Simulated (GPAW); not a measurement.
# Zr (Im-3m) in GPAW: notebook

Aim: see how the results for Zr move with the level of theory and the settings. Levels: r2SCAN+U, LDA. Tasks: band structure, one-shot levels on a semilocal density.

All numbers are computed with GPAW 26.7.0; they aren't measurements. Logs are shortened: lines on timing, memory, paths and dates and some standing lists are left out, and cuts for length are marked. The log counts tension as positive stress, the text compression.

### 1 The crystal as given

The structure is cubic, space group Im-3m (No. 229). The conventional cell has a = 3.620 Å, b = 3.620 Å, c = 3.620 Å, α = 90.00°, β = 90.00°, γ = 90.00°. Around Zr (site symmetry m-3m) lie 8 Zr at 3.14 Å.

This isn't the form of Zr at room conditions, which is hcp.

### 2 Band structure, r2SCAN+U

Input file run.py:

```python
from ase.dft.bandgap import bandgap
from ase.io import read, write
from ase.units import GPa
from gpaw import GPAW, PW

atoms = read('POSCAR')

calc = GPAW(mode=PW(600),
            xc='MGGA_X_R2SCAN+MGGA_C_R2SCAN',
            kpts={'size': (10, 10, 10), 'gamma': True},
            occupations={'name': 'fermi-dirac', 'width': 0.05},
            setups={'Zr': ':d,2.0'},
            nbands=14,
            convergence={'density': 1e-05, 'energy': 1e-05},
            maxiter=150,
            txt='gpaw.txt')
atoms.calc = calc
energy = atoms.get_potential_energy()
forces = atoms.get_forces()
stress = atoms.get_stress()
calc.write('gs.gpw')
write('result.traj', atoms)
print(f'Energy: {energy:.6f} eV')
print('Forces (eV/A):')
print(forces.round(4))
print('Stress (GPa):', (stress / GPa).round(3))
print('Fermi level:', round(calc.get_fermi_level(), 4), 'eV')
print(f'Gap: {bandgap(calc)[0]:.4f} eV, direct: {bandgap(calc, direct=True)[0]:.4f} eV')

path = atoms.cell.bandpath('GHNGPH,PN', npoints=80, eps=1e-4)
bs_calc = calc.fixed_density(kpts=path, symmetry='off', nbands=22,
                             convergence={'bands': 'CBM+6.0', 'eigenstates': 1e-6}, txt='bands.txt')
bs = bs_calc.band_structure()
bs.write('bs.json')
print(f'Gap on the path: {bandgap(bs_calc)[0]:.4f} eV')
```

Input file POSCAR:

```
Zr
1.0
   -1.8100000000      1.8100000000      1.8100000000
    1.8100000000     -1.8100000000      1.8100000000
    1.8100000000      1.8100000000     -1.8100000000
Zr
1
Direct
    0.0000000000      0.0000000000      0.0000000000
```

Potentials or basis: GPAW PAW data sets (gpaw-data 1.2.1), pw.

Started as:

```bash
$ OMP_NUM_THREADS=1 python run.py
```

gpaw.txt:

```text
__  _  _
 | _ |_)|_||  |
 |__||  | ||/\| - 26.7.0

Input parameters:
  mode=PW(ecut=600.0),
  convergence={'density': 1e-05, 'energy': 1e-05},
  kpts=MonkhorstPack(size=(10, 10, 10), gamma=True),
  maxiter=150,
  nbands=14,
  occupations=Occupations(name='fermi-dirac', width=0.05),
  setups={'Zr': ':d,2.0'},
  xc=XC(name='MGGA_X_R2SCAN+MGGA_C_R2SCAN')

Diagonalizing LCAO Hamiltonian
Converting LCAO to pw mode

       Zr

Atoms  # Å, Bohr magnetons
|   | symbol |        x |        y |        z |    initial magnetic moments |
|---|--------|----------|----------|----------|-----------------------------|
| 0 |     Zr | 0.000000 | 0.000000 | 0.000000 | ( 0.0000,  0.0000,  0.0000) |

Unit cell  # Å
| periodic |         x |         y |         z |  lengths |     angles |
|----------|-----------|-----------|-----------|----------|------------|
|      yes | -1.810000 |  1.810000 |  1.810000 | 3.135012 | 109.471221 |
|      yes |  1.810000 | -1.810000 |  1.810000 | 3.135012 | 109.471221 |
|      yes |  1.810000 |  1.810000 | -1.810000 | 3.135012 | 109.471221 |

Number of symmetries: 48
Symmetry operations  # r_c * U_cc + t_c -> r_c
|    | kind |            matrix            |
|----|------|------------------------------|
|  0 |  σ   |  1, 1, 1,  0, 0,-1,  0,-1, 0 |
|  1 |  C4  |  1, 1, 1,  0, 0,-1, -1, 0, 0 |
|  2 |  C2  |  1, 1, 1,  0,-1, 0,  0, 0,-1 |
|  3 |  S6  |  1, 1, 1,  0,-1, 0, -1, 0, 0 |
|  4 |  S6  |  1, 1, 1, -1, 0, 0,  0, 0,-1 |
|  5 |  C4  |  1, 1, 1, -1, 0, 0,  0,-1, 0 |
|  6 |  E   |  1, 0, 0,  0, 1, 0,  0, 0, 1 |
|  7 |  σ   |  1, 0, 0,  0, 1, 0, -1,-1,-1 |
|  8 |  σ   |  1, 0, 0,  0, 0, 1,  0, 1, 0 |
|  9 |  C3  |  1, 0, 0,  0, 0, 1, -1,-1,-1 |
| 10 |  C3  |  1, 0, 0, -1,-1,-1,  0, 1, 0 |
| 11 |  σ   |  1, 0, 0, -1,-1,-1,  0, 0, 1 |
| 12 |  σ   |  0, 1, 0,  1, 0, 0,  0, 0, 1 |
| 13 |  C2  |  0, 1, 0,  1, 0, 0, -1,-1,-1 |
| 14 |  C3  |  0, 1, 0,  0, 0, 1,  1, 0, 0 |
| 15 |  S4  |  0, 1, 0,  0, 0, 1, -1,-1,-1 |
| 16 |  S4  |  0, 1, 0, -1,-1,-1,  1, 0, 0 |
| 17 |  C3  |  0, 1, 0, -1,-1,-1,  0, 0, 1 |
| 18 |  C3  |  0, 0, 1,  1, 0, 0,  0, 1, 0 |
| 19 |  S4  |  0, 0, 1,  1, 0, 0, -1,-1,-1 |
| 20 |  σ   |  0, 0, 1,  0, 1, 0,  1, 0, 0 |
| 21 |  C3  |  0, 0, 1,  0, 1, 0, -1,-1,-1 |
| 22 |  C2  |  0, 0, 1, -1,-1,-1,  1, 0, 0 |
| 23 |  S4  |  0, 0, 1, -1,-1,-1,  0, 1, 0 |
| 24 |  C4  |  0, 0,-1,  1, 1, 1,  0,-1, 0 |
| 25 |  σ   |  0, 0,-1,  1, 1, 1, -1, 0, 0 |
| 26 |  S6  |  0, 0,-1,  0,-1, 0,  1, 1, 1 |
| 27 |  C2  |  0, 0,-1,  0,-1, 0, -1, 0, 0 |
| 28 |  C4  |  0, 0,-1, -1, 0, 0,  1, 1, 1 |
| 29 |  S6  |  0, 0,-1, -1, 0, 0,  0,-1, 0 |
| 30 |  S6  |  0,-1, 0,  1, 1, 1,  0, 0,-1 |
| 31 |  C4  |  0,-1, 0,  1, 1, 1, -1, 0, 0 |
| 32 |  C4  |  0,-1, 0,  0, 0,-1,  1, 1, 1 |
| 33 |  S6  |  0,-1, 0,  0, 0,-1, -1, 0, 0 |
| 34 |  σ   |  0,-1, 0, -1, 0, 0,  1, 1, 1 |
| 35 |  C2  |  0,-1, 0, -1, 0, 0,  0, 0,-1 |
| 36 |  C2  | -1, 0, 0,  1, 1, 1,  0, 0,-1 |
| 37 |  S6  | -1, 0, 0,  1, 1, 1,  0,-1, 0 |
| 38 |  S6  | -1, 0, 0,  0, 0,-1,  1, 1, 1 |
| 39 |  C2  | -1, 0, 0,  0, 0,-1,  0,-1, 0 |
| 40 |  C2  | -1, 0, 0,  0,-1, 0,  1, 1, 1 |
| 41 |  i   | -1, 0, 0,  0,-1, 0,  0, 0,-1 |
| 42 |  S4  | -1,-1,-1,  1, 0, 0,  0, 1, 0 |
| 43 |  C3  | -1,-1,-1,  1, 0, 0,  0, 0, 1 |
| 44 |  C3  | -1,-1,-1,  0, 1, 0,  1, 0, 0 |
| 45 |  σ   | -1,-1,-1,  0, 1, 0,  0, 0, 1 |
| 46 |  S4  | -1,-1,-1,  0, 0, 1,  1, 0, 0 |
| 47 |  C2  | -1,-1,-1,  0, 0, 1,  0, 1, 0 |

BZ-sampling:
  Number of BZ points: 1000
  Number of IBZ points: 47

  Monkhorst-Pack size: [10, 10, 10]
  Monkhorst-Pack shift: [0.05, 0.05, 0.05]

K-points  # in reciprocal-cell coordinates
|     |                                coordinates |     weight |
|-----|--------------------------------------------|------------|
|   0 | (  0.00000000,   0.00000000,   0.00000000) | 0.00100000 |
|   1 | (  0.10000000,   0.00000000,   0.00000000) | 0.01200000 |
|   2 | (  0.10000000,   0.10000000,  -0.10000000) | 0.00600000 |
|   3 | (  0.20000000,   0.00000000,  -0.10000000) | 0.02400000 |
|   4 | (  0.20000000,   0.00000000,   0.00000000) | 0.01200000 |
|   5 | (  0.20000000,   0.10000000,  -0.10000000) | 0.02400000 |
|   6 | (  0.20000000,   0.20000000,  -0.20000000) | 0.00600000 |
|   7 | (  0.30000000,  -0.10000000,  -0.10000000) | 0.00800000 |
|   8 | (  0.30000000,   0.00000000,  -0.10000000) | 0.04800000 |
|   9 | (  0.30000000,   0.00000000,   0.00000000) | 0.01200000 |
| ... |                                            |            |
|  46 | (  0.50000000,   0.50000000,   0.50000000) | 0.00100000 |

Plane wave coefficients: 802
Cutoff: 600.0 eV

Spin-components: 1 (collinear spins)
Bands:           14
Projectors:      6
Spin-degeneracy: 2
Datatype:        complex128

Parallelization:
  kpt:    1
  domain: 1
  band:   1

Density:
  Valence electrons: 12.0
  Components: 1
  Grid points: [18 18 18]
  Charge: 0.0  # |e|

Potential:
  Grid points: [18 18 18]

species:
  Zr:
    name:    Zirconium
    Z:       40.0
    valence: 12
    core:    28
    charge:  0.0  # [|e|]
    Hubbard: {U: 2.0,  # eV
              l: 2,
              scale: True}
    compensation charges:
      type: gauss
      rc: 0.40  # [Å]
      lmax: 2
    cutoffs:
      filter: 2.39  # [Å]
      core: 1.59  # [Å]
    projectors
    | kind |    occ | energy [eV] | rcut [Å] |
    |------|--------|-------------|----------|
    |   4s |  2.000 |     -54.478 |    1.323 |
    |   5s |  2.000 |      -4.438 |    1.323 |
    |   4p |  6.000 |     -32.467 |    1.334 |
    |   5p |  0.000 |      -1.470 |    1.334 |
    |   4d |  2.000 |      -3.600 |    1.244 |
    |    d |        |      23.611 |    1.244 |

    Using partial waves for Zr as LCAO basis

Reference energy: -97893.571235  # eV

eigensolver:
  PPCG
  Converge bands: occupied
  niter=2

density mixing:
  MSR1-Mixer
  Pratt-step length: 0.05
  Maximum mixing coefficient: 0.75
  Old densities: 10
  SVD Regularization: 0.005
  Good broyden scale: 1.0
  Trust region scale: 1.0
  Backstep threshold: 4.0
  History deletion threshold: 6.0
  Fourier metric: weight=20.0, sigma=0.015

occupation numbers:
  Fermi-Dirac:
    width: 0.0500  # eV

poisson solver:
  ecut: 4800.0  # eV

xc functional:
  name: MGGA_X_R2SCAN+MGGA_C_R2SCAN with 2 nearest neighbor stencil

convergence criteria:
- Maximum integral of absolute [dens]ity change: 1e-05 electrons / valence electron
- Maximum [total energy] change in last 3 cyles: 1e-05 eV / valence electron
- Maximum integral of absolute [eigenst]ate change: 4e-08 eV^2 / valence electron
maximum number of iterations: 150

SCF iterations
|iter     | |      energy | eigst |  dens |
|---------|-|-------------|-------|-------|
|iter:   1| |  -20.470451 | +0.19 |       |
|iter:   2| |  -17.008265 | -1.36 | -1.24 |
|iter:   3| |  -16.837574 | -1.13 | -1.22 |
|iter:   4| |  -16.850073 | -2.57 | -1.95 |
|iter:   5| |  -16.854862 | -3.46 | -2.22 |
|iter:   6| |  -16.855138 | -4.59 | -2.97 |
|iter:   7| |  -16.855195 | -5.31 | -3.29 |
|iter:   8| |  -16.855197c| -7.13 | -4.23 |
|iter:   9| |  -16.855198c| -7.68c| -4.61 |
|iter:  10| |  -16.855198c| -8.71c| -5.44c|

Converged in 10 steps
Energy contributions relative to reference atoms: (reference = -97893.571235)

Energy contributions:
  Kinetic:          -3.080309
  Coulomb:           1.748503
  Zero:              0.387360
  External:          0.000000
  Xc:              -15.903368
  Entropy:          -0.014771
  Spinorbit:         0.000000
  ----------------------------
  Free energy:     -16.862584
  Extrapolated:    -16.855198

dipole moment: (-6.617545, -6.617545, -6.617545)  # |e|*Ang

Fermi level: 9.276
Eigenvalues  # (at kpt = [0.000, 0.000, 0.000])
| band index |      eig [eV] | occ [0-2] |
|------------|---------------|-----------|
|          0 |       -41.602 |     2.000 |
|          1 |       -18.413 |     2.000 |
|          2 |       -18.413 |     2.000 |
|          3 |       -18.413 |     2.000 |
|          4 |         3.237 |     2.000 |
|          5 |        10.752 |     0.000 |
|          6 |        10.752 |     0.000 |
|          7 |        10.752 |     0.000 |
|          8 |        13.257 |     0.000 |
|          9 |        13.257 |     0.000 |
|         10 |        21.932 |     0.000 |
|         11 |        21.932 |     0.000 |
|         12 |        21.932 |     0.000 |
|         13 |        31.183 |     0.000 |

No gap
No difference between direct/indirect transitions

Forces  # eV/Ang
|       x |       y |       z |
|---------|---------|---------|
| 0.00000 | 0.00000 | 0.00000 |  # Zr   0

Stress tensor  # eV/Ang^3
|         x |         y |         z |
|-----------|-----------|-----------|
| -0.018534 |  0.000000 | -0.000000 |
|  0.000000 | -0.018534 | -0.000000 |
| -0.000000 | -0.000000 | -0.018534 |

# Writing to gs.gpw (mode='')
```

Run time: 69 s. Hardware: 1 thread of Arm Neoverse V1, shared host; peak memory 0.3 GiB.

Results:

* Free energy: -16.8626 eV
* Pressure: 3.0 GPa
* Band gap along the path: none (metal or under the smearing width)

Levels at the corners of the path, in eV from the Fermi level:
```
point  band 3  band 4  band 5  band 6  band 7  band 8  band 9  band 10
    Γ  -27.69  -27.69   -6.04    1.48    1.48    1.48    3.98     3.98
    H  -28.33  -28.33   -2.62   -2.62    6.09    6.09    6.09     7.25
    N  -27.98  -27.70   -2.95   -0.47    1.03    3.99    4.71     6.78
    Γ  -27.69  -27.69   -6.04    1.48    1.48    1.48    3.98     3.98
    P  -28.16  -28.16   -0.65   -0.65   -0.65    4.84    4.84     7.56
    H  -28.33  -28.33   -2.62   -2.62    6.09    6.09    6.09     7.25
    P  -28.16  -28.16   -0.65   -0.65   -0.65    4.84    4.84     7.56
    N  -27.98  -27.70   -2.95   -0.47    1.03    3.99    4.71     6.78
```

Caveat: the PAW data sets were made with another functional, which shifts forces and pressure a little; U without spin polarisation on a metal has little footing; the U is typed as a test and isn't derived for this compound.

(Continued in part 2 of 2.)
